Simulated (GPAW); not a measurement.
Crystal: SrFeO3.

```
CELL_PARAMETERS angstrom
3.82881 0.00000 0.00000
0.00000 3.82881 0.00000
0.00000 0.00000 3.82881
ATOMIC_POSITIONS crystal
Sr 0.00000 0.00000 0.00000
Fe 0.50000 0.50000 0.50000
O 0.50000 0.50000 0.00000
O 0.50000 0.00000 0.50000
O 0.00000 0.50000 0.50000
```

The cell is a database's computed one.

Base run:

```yaml
Program: GPAW 26.7.0
Functional: PBEsol
Potentials_or_basis: PAW data sets generated in the run's folder for this functional
Cutoff: 800 eV
Basis: pw
k_mesh: 5 × 5 × 5
Occupations: fermi-dirac, width 0.05 eV
Spin: collinear spin, ferromagnetic start
Starting_moments: "[0.0, 3.0, 0.0, 0.0, 0.0] μB"
Hubbard_terms: Fe d U = 5 eV
```

Its results: band gap on the k mesh none (metal or under the smearing width); pressure 5.7 GPa; net moment 4.14 μB per cell; site moments Sr +0.01; Fe +3.88; O +0.04 μB.

The run is repeated on the same cell with these changes: hubbard terms from Fe d U = 5 eV to Fe d U = 6 eV. What comes out?

Band gap on the k mesh none (metal or under the smearing width); pressure 7.2 GPa; net moment 4.25 μB per cell; site moments Sr +0.00; Fe +3.99; O +0.04 μB.

Caveats: a cell with one magnetic atom can't hold antiferromagnetic order, which such compounds often take.

Not every run made on this cell is shown here.

Time and hardware: of two timed runs behind this (PBEsol+U single point; inputs of 5 atoms), the shorter took 39 s of wall time and the longer 40 s, on one thread of Arm Neoverse V2. The hosts were shared with other jobs.
